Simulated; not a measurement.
# In2Au (Fm-3m): further runs, part 2 of 2

Earlier steps stand in the parts before.

**3. Band structure, HSE03**

Contents of input:

```
crystal:
  lattice:
    - [0.0, 3.251, 3.251]
    - [3.251, 0.0, 3.251]
    - [3.251, 3.251, 0.0]
  atoms:
    - { symbol: Au, position: [0.0, 0.0, 0.0] }
    - { symbol: In, position: [0.75, 0.75, 0.75] }
    - { symbol: In, position: [0.25, 0.25, 0.25] }
hamiltonian:
  xc: { exchange: pbe, correlation: pbe, exx: { coeff: 0.25, omega: 0.3 } }
  pseudopotentials: { kind: paw }
kpoints:
  mp_grid: { grid: [4, 4, 4] }
  band_path:
    path:
      - [[0.0, 0.0, 0.0], [0.5, 0.0, 0.5], [0.5, 0.25, 0.75], [0.375, 0.375, 0.75], [0.0, 0.0, 0.0], [0.5, 0.5, 0.5], [0.625, 0.25, 0.625], [0.5, 0.25, 0.75], [0.5, 0.5, 0.5], [0.375, 0.375, 0.75]]
      - [[0.625, 0.25, 0.625], [0.5, 0.0, 0.5]]
    npoints: 4
scf:
  occupations: { method: fermi_dirac, width: 0.05 }
  n_extra_bands: 7
output:
  forces: true
  stress: true
  eigenvalues: true
  fatbands: false
```

Potentials or basis: built-in PAW.

Log:

```text
Warning: output.stress: scf.convergence.dr2_threshold = 1e-7 eV (the SCF's general default) is looser than the 3e-10 eV advised for a printed stress (1e-10 eV for each atom of the cell: 3). What an SCF threshold leaves in a stress goes as its square root, and in the free energy as the threshold itself, and one threshold admits the most on a small cell: of the crystals measured, under no hybrid functional and no lock of the moments, on runs that ended without the residual-converged pass, on stresses that held no estimate of that error, the worst erred by over 100 MPa in a component at 1e-7 eV an atom and by under 5 at 1e-10. Set scf.convergence.dr2_threshold to 3e-10 eV or tighter. The threshold is an SCF's pass mark: one that does not reach it within its budget of iterations ends unconverged, or closes short of it on a stop that the run arms, and scf.convergence.dr2_threshold's page says what that costs each kind of run
Warning: output.stress: scf.exx.energy_threshold = 1e-6 eV is looser than the 3e-8 eV advised for a stress under a hybrid functional (1e-8 eV for each atom of the cell: 3). Every SCF of the exchange loop can meet its threshold on dr2 while the loop round them stops early: no threshold on dr2 bounds what that leaves in the stress. Set scf.exx.energy_threshold to 3e-8 eV or tighter. The threshold is the loop's pass mark: a loop that does not reach it within its budget of cycles ends unconverged, and scf.exx.energy_threshold's page has the law
scf.n_extra_bands = 7 over 23 filled bands (N_el = 45.0): the run solves 30 bands
GPUs: using 1 of 1 available (devices: 1).
Engine: dft, x86_64-unknown-linux-gnu
Pseudopotentials: kind: paw
Pseudopotential: Au, paw, valence charge 19, recommended cutoff 420 eV (normal), Au.paw
Pseudopotential: In, paw, valence charge 13, recommended cutoff 420 eV (normal), In.paw
Functional definition: unnamed
[... 99 lines left out ...]
--- Forces (eV/Å), atoms counted from 1 ---
  atom   1  Au    -0.00000000     0.00000000    -0.00000000
  atom   2  In    -0.00000000    -0.00000000    -0.00000000
  atom   3  In    -0.00000000     0.00000000     0.00000000
  max |Σ_I F_I| component: 2.31e-17 eV/Å
--- Stress (GPa, compression-positive) ---
        3.454624       0.000000       0.000000
       -0.000000       3.454624      -0.000000
        0.000000       0.000000       3.454624
  P = ⅓ Tr σ = 3.4546 GPa (34.546 kbar)
--- Band table (eV; the first three rows and the last of 8) ---
  k-point 0: bands = ["-98.0593", "-48.2171", "-48.2171", "-48.2171", "-3.9488", "-3.9488", "-3.7901", "-3.7901", "-3.7901", "-3.5088", "-3.5088", "-3.5088", "-3.3050", "-3.3050", "1.8693", "6.2992", "6.2992", "6.2992", "7.1165", "7.1165", "13.6384", "16.2285", "16.2285", "16.2285", "16.8925", "16.8925", "16.8925", "17.7651", "18.9058", "18.9058"]
  k-point 1: bands = ["-98.0593", "-48.2168", "-48.2168", "-48.2163", "-3.8571", "-3.8571", "-3.7778", "-3.7471", "-3.7471", "-3.5467", "-3.5467", "-3.5344", "-3.4044", "-3.4044", "2.6827", "5.9495", "6.4665", "6.4665", "7.0711", "7.0711", "10.6849", "14.6055", "14.6055", "14.6906", "17.0127", "17.3096", "17.3096", "18.9422", "20.0115", "20.0115"]
  k-point 2: bands = ["-98.0593", "-48.2166", "-48.2166", "-48.2154", "-3.7062", "-3.6555", "-3.6555", "-3.6490", "-3.6490", "-3.6411", "-3.6411", "-3.6233", "-3.6118", "-3.6118", "4.0725", "5.8629", "6.5579", "6.5579", "7.1280", "7.1280", "7.4503", "13.7811", "13.7811", "15.0956", "16.0796", "16.8025", "16.8025", "22.5046", "22.5046", "22.9651"]
  k-point 7: bands = ["-98.0593", "-48.2160", "-48.2157", "-48.2157", "-3.8001", "-3.8001", "-3.7814", "-3.7222", "-3.6324", "-3.6324", "-3.5901", "-3.5347", "-3.4750", "-3.4750", "5.6307", "5.6307", "6.5615", "6.6370", "7.0165", "7.6232", "8.4168", "8.4168", "10.4580", "16.9343", "16.9343", "18.4597", "19.0349", "22.3989", "24.1440", "24.8924"]
```

It took 42 s on 1 × NVIDIA H100 80GB HBM3 with 2 threads of AMD EPYC 7R13 (Zen 3), shared host; peak memory 1.9 GiB.

Results:

```
Free energy            : -24356.4354 eV
Pressure               : 3.5 GPa
Band gap on the k mesh : none (metal or under the smearing width)
```

Levels at the corners of the path, in eV from the Fermi level:
| point | band 21 | band 22 | band 23 | band 24 | band 25 | band 26 |
| --- | --- | --- | --- | --- | --- | --- |
| Γ | 0.67 | 3.26 | 3.26 | 3.26 | 3.92 | 3.92 |
| X | -5.01 | -2.20 | -2.20 | -0.27 | 2.60 | 9.70 |
| W | -4.56 | -4.56 | -2.51 | 3.96 | 3.96 | 5.49 |
| K | -5.10 | -3.91 | -1.39 | 1.18 | 4.74 | 7.19 |
| Γ | 0.67 | 3.26 | 3.26 | 3.26 | 3.92 | 3.92 |
| L | -5.52 | 0.81 | 0.81 | 2.12 | 3.11 | 3.83 |
| U | -5.10 | -3.91 | -1.39 | 1.18 | 4.74 | 7.19 |
| W | -4.56 | -4.56 | -2.51 | 3.96 | 3.96 | 5.49 |
| L | -5.52 | 0.81 | 0.81 | 2.12 | 3.11 | 3.83 |
| K | -5.10 | -3.91 | -1.39 | 1.18 | 4.74 | 7.19 |
| U | -5.10 | -3.91 | -1.39 | 1.18 | 4.74 | 7.19 |
| X | -5.01 | -2.20 | -2.20 | -0.27 | 2.60 | 9.70 |

Caveat: the k mesh is coarse (spacing up to 0.42 Å⁻¹), so the values aren't converged, least of all with exact exchange; spin-orbit coupling is left out, which moves the levels of the heavy elements; the PAW data sets come from PBE, with cores solved anew for the run's functional, which leaves a small shift of forces and pressure; the thresholds are loose for stress.

**4. Band structure, HSEsol**

Edit input of step 3 so:

```diff
@@ -10,3 +10,6 @@
 hamiltonian:
-  xc: { exchange: pbe, correlation: pbe, exx: { coeff: 0.25, omega: 0.3 } }
+  xc:
+    exchange: hjs_pbesol
+    correlation: pbesol
+    exx: { coeff: 0.25, omega: 0.207 }
   pseudopotentials: { kind: paw }
```

Wall time 44 s (1 × NVIDIA H100 80GB HBM3 with 2 threads of AMD EPYC 7R13 (Zen 3), shared host); peak memory 1.9 GiB.

The run converged. Its results:

```yaml
Free_energy: -24145.2822 eV
Pressure: 0.1 GPa
Band_gap_on_the_k_mesh: none (metal or under the smearing width)
```

Levels at the corners of the path, in eV from the Fermi level:
```
point  band 21  band 22  band 23  band 24  band 25  band 26
    Γ     0.69     3.33     3.33     3.33     4.00     4.00
    X    -5.13    -2.29    -2.29    -0.28     2.67     9.83
    W    -4.68    -4.68    -2.60     4.05     4.05     5.60
    K    -5.23    -4.02    -1.45     1.21     4.83     7.32
    Γ     0.69     3.33     3.33     3.33     4.00     4.00
    L    -5.65     0.83     0.83     2.19     3.17     3.92
    U    -5.23    -4.02    -1.45     1.21     4.83     7.32
    W    -4.68    -4.68    -2.60     4.05     4.05     5.60
    L    -5.65     0.83     0.83     2.19     3.17     3.92
    K    -5.23    -4.02    -1.45     1.21     4.83     7.32
    U    -5.23    -4.02    -1.45     1.21     4.83     7.32
    X    -5.13    -2.29    -2.29    -0.28     2.67     9.83
```

Caveat: the k mesh is coarse (spacing up to 0.42 Å⁻¹), so the values aren't converged, least of all with exact exchange; spin-orbit coupling is left out, which moves the levels of the heavy elements; the PAW data sets come from PBE, with cores solved anew for the run's functional, which leaves a small shift of forces and pressure; the thresholds are loose for stress.

**5. Summary**

```csv
level,gap on the mesh (eV),pressure (GPa)
HSE06,none,3.1
HSE03,none,3.5
HSEsol,none,0.1
```

Alike in all rows: task band structure; potentials or basis built-in PAW; no spin polarisation; cell as given; k mesh 4 × 4 × 4; cutoff (eV) 420; smearing fermi-dirac 0.05 eV; the mesh is coarse, so values aren't converged.

Caveats: all runs use coarse meshes; spin-orbit coupling is left out, which moves the levels of the heavy elements; the PAW data sets come from PBE, with cores solved anew for the run's functional, which leaves a small shift of forces and pressure; the thresholds are loose for stress.

Total energies depend on the potentials used, so only differences within one code and one set of settings carry meaning.
